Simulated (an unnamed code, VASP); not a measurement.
**TiCo3: VASP beside the unnamed code**

```xyz
4
Lattice="3.5710 -0.0714 0.0000 -0.0714 3.5710 0.0000 0.0000 0.0000 3.5710" Properties=species:S:1:pos:R:3 pbc="T T T"
Co    1.7498    1.7498    0.0000
Co    1.7855   -0.0357    1.7855
Co   -0.0357    1.7855    1.7855
Ti    0.0000    0.0000    0.0000
```

Change from the starting cell: strain = -0.04.

Alike in both runs: task relaxation of the atoms; functional PBE; k mesh 6 × 6 × 6; occupations fermi-dirac, width 0.05 eV; collinear spin, ferromagnetic start.

|  | VASP | unnamed code |
| --- | --- | --- |
| version | VASP 6.6.1 | unnamed code |
| potentials or method | VASP PAW PBE potentials, release 64 (Co, Ti_sv) | unnamed-code PAW |
| plane-wave cutoff (eV) | 520 | 420 |
| valence electrons in the cell | 39 | 63 |

The unnamed code gave:

* gap on the k mesh at the Fermi level, each at its own relaxed structure (eV): none
* net moment per atom (μB): 0.66
* size of the moment on the site where the two differ most (μB): 0.34

**Question.** What did VASP give for the same quantities?

**Answer.** gap on the k mesh at the Fermi level, each at its own relaxed structure (eV): none; net moment per atom (μB): 0.66; size of the moment on the site where the two differ most (μB): 0.39.

Site moments also hang on the region over which each program counts them. A gap of «none» marks a metal or a gap that the smearing closes. The two sets of potentials don't hold the same shells in valence.

Caveats: the relaxation stopped at its first step, so nothing moved; the starting moments weren't kept (unnamed code).

Run times:

- unnamed code: 14 s of wall time on 2 threads of an Arm Neoverse V1, started by `dft run input.yaml --threads 2 --pin off --max-ram 5632MiB --backend cpu --events-out ev --progress --plain --runs-dir out`.

Each run was timed once on a shared host, so it is rough. The unnamed code's time covers its whole relaxation. The unnamed code was a development build.
